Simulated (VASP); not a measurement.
# CsBr (Pm-3m) in VASP: further runs

One crystal, CsBr, is run at these levels: PBE; tasks: single point.

Program: VASP 6.6.1. These are calculated values, not measurements. Logs are shortened: lines on timing, memory, paths and dates and some standing lists are left out, and cuts for length are marked.

### 1 The structure

It takes space group Pm-3m (No. 221, cubic). The conventional cell has a = 4.326 Å, b = 4.326 Å, c = 4.326 Å, α = 90.00°, β = 90.00°, γ = 90.00°. Cs (site symmetry m-3m) has 8 Br at 3.75 Å as nearest neighbours. Around Br (site symmetry m-3m) lie 8 Cs at 3.75 Å.

The cell comes from a database or a generator and needn't be the stable form of this composition.

### 2 Single point, PBE

File INCAR:

```
SYSTEM = CsBr
PREC     = Accurate       ! precision mode
ENCUT    = 400            ! plane-wave cutoff, eV
EDIFF    = 1E-6           ! SCF threshold, eV
ISMEAR   = 0              ! smearing method
SIGMA    = 0.05           ! smearing width, eV
LREAL    = .FALSE.        ! projectors in reciprocal space
LASPH    = .TRUE.         ! aspherical terms in the spheres
NELM     = 100            ! most SCF steps
ALGO     = Normal         ! electronic algorithm
ISIF     = 2              ! what is computed and relaxed
LWAVE    = .FALSE.        ! write WAVECAR
LCHARG   = .FALSE.        ! write CHGCAR
GGA      = PE             ! functional
ADDGRID  = .FALSE.
```

File KPOINTS:

```
regular mesh
0
G
  9 9 9
  0 0 0
```

File POSCAR:

```
CsBr
1.0
    4.3256222200      0.0000000000      0.0000000000
    0.0000000000      4.3256222200      0.0000000000
    0.0000000000      0.0000000000      4.3256222200
Cs Br
1 1
Direct
    0.0000000000      0.0000000000      0.0000000000
    0.5000000000      0.5000000000      0.5000000000
```

Potentials or basis: VASP PAW PBE potentials, release 64 (Cs_sv, Br).

Launch:

```console
$ cat potpaw_PBE.64/Cs_sv/POTCAR potpaw_PBE.64/Br/POTCAR > POTCAR
$ mpirun -np 1 vasp_std > vasp.out
```

OUTCAR:

```text
SYSTEM = CsBr
   PREC = Accurate
   ENCUT = 400
   EDIFF = 1E-6
   ISMEAR = 0
   LREAL = .FALSE.
   LASPH = .TRUE.
   NELM = 100
   ISIF = 2
   GGA = PE

 Found     35 irreducible k-points:

 Following reciprocal coordinates:
            Coordinates               Weight
  0.000000  0.000000  0.000000      1.000000
  0.111111  0.000000  0.000000      6.000000
  0.222222  0.000000  0.000000      6.000000
  0.333333  0.000000  0.000000      6.000000
  0.444444  0.000000  0.000000      6.000000
  0.111111  0.111111  0.000000     12.000000
   k-points           NKPTS =     35   k-points in BZ     NKDIM =     35   number of bands    NBANDS=     12
   number of dos      NEDOS =    301   number of ions     NIONS =      2
   total plane-waves  NPLWV =  21952
   dimension x,y,z NGX =    28 NGY =   28 NGZ =   28
   dimension x,y,z NGXF=    56 NGYF=   56 NGZF=   56
   ions per type =               1   1
   NGX,Y,Z   is equivalent  to a cutoff of  10.76, 10.76, 10.76 a.u.
   NGXF,Y,Z  is equivalent  to a cutoff of  21.52, 21.52, 21.52 a.u.
 SYSTEM =  CsBr
   PREC   = accura    normal or accurate (medium, high low for compatibility)
   ISTART =      0    job   : 0-new  1-cont  2-samecut
   ICHARG =      2    charge: 1-file 2-atom 10-const
   ISPIN  =      1    spin polarized calculation?
   LNONCOLLINEAR =      F non collinear calculations
   LSORBIT =      F    spin-orbit coupling
   LASPH  =      T    aspherical Exc in radial PAW
   ENCUT  =  400.0 eV  29.40 Ry    5.42 a.u.   7.05  7.05  7.05*2*pi/ulx,y,z
   NELM   =    100;   NELMIN=  2; NELMDL= -5     # of ELM steps
   EDIFF  = 0.1E-05   stopping-criterion for ELM
   LREAL  =      F    real-space projection
   EDIFFG = 0.1E-04   stopping-criterion for IOM
   NSW    =      0    number of steps for IOM
   IBRION =     -1    ionic relax: 0-MD 1-quasi-New 2-CG
   NFREE  =      0    steps in history (QN), initial steepest desc. (CG)
   ISIF   =      2    stress and relaxation
   ISYM   =      2    0-nonsym 1-usesym 2-fastsym
   POTIM  = 0.5000    time-step for ionic-motion
   TEBEG  =    0.0;   TEEND  =   0.0 temperature during run
   PSTRESS=    0.0 pullay stress
   NELECT =      16.0000    total number of electrons
   NUPDOWN=      -1.0000    fix difference up-down
   EMIN   =  10.00;   EMAX   =-10.00  energy-range for DOS
   EFERMI =   0.00;   METHOD = LEGACY
   ISMEAR =     0;   SIGMA  =   0.05  broadening in eV -4-tet -1-fermi 0-gaus
   EFERMI_NEDOS =   21; number of points for ismear=-14 and -15
   IALGO  =     38    algorithm
   IMIX   =      4    mixing-type and parameters
     AMIX     =   0.40;   BMIX     =  1.00
     AMIX_MAG =   1.60;   BMIX_MAG =  1.00
  volume/ion in A,a.u.               =      40.47       273.09
  Fermi-wavevector in a.u.,A,eV,Ry     =   0.953673  1.802181 12.374397  0.909493
  Thomas-Fermi vector in A             =   2.082350
   LORBIT       =      0    0 simple, 1 ext, 2 COOP (PROOUT), +10 PAW based schemes
   GGA     = PE    functional components
   LHFCALC =     F    Hartree Fock is set to
   AEXX    =    0.0000 exact exchange contribution
   IVDW    =     0    specifies the selected vdW correction
   LEPSILON=     F    determine dielectric tensor
   LRPA    =     F    only Hartree local field effects (RPA)
 non-spin polarized calculation
 Gauss-broadening in eV      SIGMA  =   0.05
  energy-cutoff  :      400.00
  volume of cell :       80.94
 maximum number of plane-waves:      1487
   NGX = 15   NGY = 15   NGZ = 15

 number of electron      16.0000003 magnetization

 Free energy of the ion-electron system (eV)
  ---------------------------------------------------
  ext. energy  EPLUGINS =         0.00000000
  ---------------------------------------------------
  free energy    TOTEN  =        -6.01627459 eV

  energy without entropy =       -6.01627459  energy(sigma->0) =       -6.01627459

 E-fermi :  -0.2035     XC(G=0):  -7.9524

 val. band max:       -0.4387395595   @ k =   0.0000   0.0000   0.0000
 cond. band min:       3.9787260354   @ k =   0.0000   0.0000   0.0000
 fundamental gap:      4.4174655949
 Fermi energy:        -0.2035322942

 k-point     1 :       0.0000    0.0000    0.0000
  band No.  band energies     occupation
      1     -20.2492      2.00000
      2     -12.7674      2.00000
      3      -6.8547      2.00000
      4      -6.8547      2.00000
      5      -6.8547      2.00000
      6      -0.4387      2.00000
      7      -0.4387      2.00000
      8      -0.4387      2.00000
      9       3.9787      0.00000
     10       4.5075      0.00000
     11       4.5075      0.00000
     12       8.6021      0.00000

 k-point     2 :       0.1111    0.0000    0.0000
  band No.  band energies     occupation
      1     -20.2437      2.00000
      2     -12.7683      2.00000
      3      -6.9020      2.00000
      4      -6.8438      2.00000
      5      -6.8438      2.00000
      6      -0.6319      2.00000
      7      -0.4601      2.00000
      8      -0.4601      2.00000
      9       4.2789      0.00000
     10       4.5854      0.00000
     11       4.7765      0.00000
     12       8.5267      0.00000

 k-point     3 :       0.2222    0.0000    0.0000
  band No.  band energies     occupation
      1     -20.2296      2.00000
      2     -12.7713      2.00000
      3      -7.0157      2.00000
      4      -6.8158      2.00000
      5      -6.8158      2.00000
      6      -1.0493      2.00000
      7      -0.5151      2.00000
      8      -0.5151      2.00000
      9       4.8093      0.00000
     10       5.0245      0.00000
     11       5.4907      0.00000
     12       8.3929      0.00000

 k-point     4 :       0.3333    0.0000    0.0000
  band No.  band energies     occupation
      1     -20.2135      2.00000
      2     -12.7754      2.00000
      3      -7.1355      2.00000
      4      -6.7834      2.00000
      5      -6.7834      2.00000
      6      -1.4451      2.00000
      7      -0.5795      2.00000
      8      -0.5795      2.00000
      9       5.1370      0.00000
     10       5.9258      0.00000
     11       6.4066      0.00000
     12       8.3289      0.00000

 k-point     5 :       0.4444    0.0000    0.0000
  band No.  band energies     occupation
      1     -20.2030      2.00000
      2     -12.7786      2.00000
      3      -7.2086      2.00000
      4      -6.7619      2.00000
      5      -6.7619      2.00000
      6      -1.6737      2.00000
      7      -0.6225      2.00000
      8      -0.6225      2.00000
      9       5.4344      0.00000
     10       6.6255      0.00000
     11       7.0882      0.00000
     12       7.9902      0.00000

 k-point     6 :       0.1111    0.1111    0.0000
  band No.  band energies     occupation
      1     -20.2382      2.00000
      2     -12.7678      2.00000
      3      -6.9232      2.00000
      4      -6.8664      2.00000
      5      -6.8333      2.00000
      6      -0.7319      2.00000
      7      -0.5321      2.00000
      8      -0.4762      2.00000
      9       4.5278      0.00000
     10       4.7517      0.00000
     11       4.9467      0.00000
     12       8.2813      0.00000

 [... further k-points ...]

------------------------ aborting loop because EDIFF is reached ----------------------------------------

  FORCE on cell =-STRESS in cart. coord.  units (eV):
  Direction    XX          YY          ZZ          XY          YZ          ZX
  --------------------------------------------------------------------------------------
  -------------------------------------------------------------------------------------
  Total        0.3119520      0.3119520      0.3119520     -0.0000000      0.0000000      0.0000000
  in kB        6.1752230      6.1752230      6.1752230     -0.0000000      0.0000000      0.0000000
  external PRESSURE =       6.1752230 kB  Pullay stress =       0.0000000 kB

 VOLUME and BASIS-vectors are now :
 -----------------------------------------------------------------------------
  energy-cutoff  :      400.00
  volume of cell :       80.94
      direct lattice vectors                 reciprocal lattice vectors
     4.325622220  0.000000000  0.000000000     0.231180614  0.000000000  0.000000000
     0.000000000  4.325622220  0.000000000     0.000000000  0.231180614  0.000000000
     0.000000000  0.000000000  4.325622220     0.000000000  0.000000000  0.231180614

 POSITION                                       TOTAL-FORCE (eV/Angst)
 -----------------------------------------------------------------------------------
      0.00000      0.00000      0.00000         0.000000      0.000000      0.000000
      2.16281      2.16281      2.16281         0.000000      0.000000      0.000000
 -----------------------------------------------------------------------------------
    total drift:                                0.000000      0.000000      0.000000

  FREE ENERGIE OF THE ION-ELECTRON SYSTEM (eV)
  ---------------------------------------------------
  free  energy   TOTEN  =        -6.0162745879 eV

  energy  without entropy=       -6.0162745879  energy(sigma->0) =       -6.01627459
```

Run time: 13 s. Hardware: 1 thread of AMD EPYC 7R13 (Zen 3), shared host; peak memory 0.14 GiB.

The run converged, but some of its settings lie outside the range that counts as converged, so its numbers aren't taken as properties of the crystal.

Results:

| Property | Result |
| --- | --- |
| Free energy | -6.0163 eV |
| Pressure | 0.6 GPa |
| Band gap on the k mesh | 4.42 eV, direct |

Caveat: spin-orbit coupling is left out, which moves the levels of the heavy elements; an odd mesh through Γ misses points on the zone boundary, where band edges often lie.

### 3 Single point, PBE

INCAR, as its differences from that of step 2:

```diff
@@ -2,3 +2,3 @@
 PREC     = Accurate       ! precision mode
-ENCUT    = 400            ! plane-wave cutoff, eV
+ENCUT    = 600            ! plane-wave cutoff, eV
 EDIFF    = 1E-6           ! SCF threshold, eV
```

File KPOINTS:

```
regular mesh
0
G
  8 8 8
  0 0 0
```

POSCAR is that of step 2.

Potentials or basis: VASP PAW PBE potentials, release 64 (Cs_sv, Br).

Launch:

```console
$ cat potpaw_PBE.64/Cs_sv/POTCAR potpaw_PBE.64/Br/POTCAR > POTCAR
$ mpirun -np 1 vasp_std > vasp.out
```

Run time: 26 s. Hardware: 1 thread of AMD EPYC 7R13 (Zen 3), shared host; peak memory 0.2 GiB.

These settings aren't checked as converged: the numbers below hold their error.

What came out:

```yaml
Free_energy: -6.0166 eV
Pressure: 0.7 GPa
Band_gap_on_the_k_mesh: 4.41 eV, indirect (least direct gap 4.42 eV)
```

Caveat: spin-orbit coupling is left out, which moves the levels of the heavy elements.

### 4 Single point, PBE

INCAR, as its differences from that of step 3:

```diff
@@ -2,3 +2,3 @@
 PREC     = Accurate       ! precision mode
-ENCUT    = 600            ! plane-wave cutoff, eV
+ENCUT    = 500            ! plane-wave cutoff, eV
 EDIFF    = 1E-6           ! SCF threshold, eV
```

File KPOINTS:

```
regular mesh
0
G
  9 9 9
  0 0 0
```

POSCAR is that of step 3.

Launch:

```console
$ cat potpaw_PBE.64/Cs_sv/POTCAR potpaw_PBE.64/Br/POTCAR > POTCAR
$ mpirun -np 1 vasp_std > vasp.out
```

Wall time 19 s (1 thread of AMD EPYC 7R13 (Zen 3), shared host); peak memory 0.16 GiB.

These settings aren't checked as converged: the numbers below hold their error.

What came out:

```
Free energy            : -6.0166 eV
Pressure               : 0.6 GPa
Band gap on the k mesh : 4.42 eV, direct
```

Caveat: spin-orbit coupling is left out, which moves the levels of the heavy elements; an odd mesh through Γ misses points on the zone boundary, where band edges often lie.

### 5 Single point, PBE

File INCAR:

```
  PREC = Accurate
  ENCUT = 500
  EDIFF = 1E-7
  ISMEAR = 0
  SIGMA = 0.02
  LREAL = False
  LASPH = True
  NELM = 100
  ALGO = Normal
  ISIF = 2
  LWAVE = False
  LCHARG = False
  GGA = PE
```

File KPOINTS:

```
Automatic mesh
0
Gamma
  4 4 4
```

POSCAR is that of step 4.

Potentials or basis: VASP PAW PBE potentials, release 64 (Cs_sv_GW, Br_GW).

Launch:

```console
$ cat potpaw_PBE.64/Cs_sv_GW/POTCAR potpaw_PBE.64/Br_GW/POTCAR > POTCAR
$ mpirun -np 1 vasp_std > vasp.out
```

Wall time 8.6 s (1 thread of AMD EPYC 9R45 (Zen 5), shared host); peak memory 0.15 GiB.

It converged, with:

```
Free energy            : -7.6985 eV
Pressure               : 0.6 GPa
Band gap on the k mesh : 4.41 eV, indirect (least direct gap 4.42 eV)
```

Levels at points of the mesh, in eV from the valence-band top:
```
           k point  band 5  band 6  band 7  band 8  band 9  band 10  band 11  band 12
(0.00, 0.00, 0.00)   -6.41   -0.01   -0.01   -0.01    4.41     4.95     4.95     9.05
(0.50, 0.00, 0.00)   -6.31   -1.27   -0.19   -0.19    5.93     7.18     7.60     8.15
(0.50, 0.50, 0.00)   -6.25   -0.57   -0.57    0.00    5.26     5.49     7.21     7.21
(0.50, 0.50, 0.50)   -6.78   -1.11   -1.11   -1.11    8.21     8.21     8.21     9.01
```

Caveat: spin-orbit coupling is left out, which moves the levels of the heavy elements.

### 6 Single point, PBE

File INCAR:

```
SYSTEM = CsBr
PREC = Accurate ; ENCUT = 500
EDIFF = 1E-6 ; ISMEAR = 0
SIGMA = 0.02 ; LREAL = .False.
LASPH = .True. ; NELM = 100
ALGO = Fast ; ISIF = 2
LWAVE = .False. ; LCHARG = .False.
GGA = PE
```

File KPOINTS:

```
Automatic mesh
0
Gamma
  3 3 3
  0 0 0
```

POSCAR is that of step 5.

Potentials or basis: VASP PAW PBE potentials, release 64 (Cs_sv_GW, Br_GW).

Launch:

```console
$ cat potpaw_PBE.64/Cs_sv_GW/POTCAR potpaw_PBE.64/Br_GW/POTCAR > POTCAR
$ mpirun -np 1 vasp_std > vasp.out
```

It took 15 s on 1 thread of AMD EPYC 7R43 (Zen 3), shared host; peak memory 0.15 GiB.

It converged, with:

| Property | Result |
| --- | --- |
| Free energy | -7.6899 eV |
| Pressure | 0.6 GPa |
| Band gap on the k mesh | 4.41 eV, direct |

Levels at points of the mesh, in eV from the valence-band top:
```tsv
k point	band 5	band 6	band 7	band 8	band 9	band 10	band 11	band 12
(0.00, 0.00, 0.00)	-6.41	0.00	0.00	0.00	4.41	4.95	4.95	9.05
```

Caveat: the k mesh is coarse (spacing up to 0.48 Å⁻¹), so the values aren't converged; spin-orbit coupling is left out, which moves the levels of the heavy elements.

### 7 The reference run

An earlier run on the cell as given: functional PBE; potentials or basis VASP PAW PBE potentials, release 64 (Cs_sv, Br); cutoff 520 eV; k mesh 6 × 6 × 6; occupations fermi-dirac, width 0.05 eV; no spin polarisation.

- Pressure: 0.6 GPa
- Band gap on the k mesh: 4.41 eV, indirect (least direct gap 4.42 eV)

### 8 Overview

| potentials or basis | k mesh | cutoff (eV) | smearing | mesh quality | gap on the mesh (eV) | pressure (GPa) |
| --- | --- | --- | --- | --- | --- | --- |
| VASP PAW PBE potentials, release 64 (Cs_sv_GW, Br_GW) | 4 × 4 × 4 | 500 | gaussian 0.02 eV | not flagged | 4.41 | 0.6 |
| VASP PAW PBE potentials, release 64 (Cs_sv_GW, Br_GW) | 3 × 3 × 3 | 500 | gaussian 0.02 eV | coarse | 4.41 | 0.6 |
| VASP PAW PBE potentials, release 64 (Cs_sv, Br) | 6 × 6 × 6 | 520 | fermi-dirac 0.05 eV | not flagged | 4.41 | 0.6 |

Alike in all rows: task single point; level PBE; no spin polarisation; cell as given.

Caveats: some runs use coarse meshes; spin-orbit coupling is left out, which moves the levels of the heavy elements.

Total energies depend on the potentials used, so only differences within one code and one set of settings carry meaning.
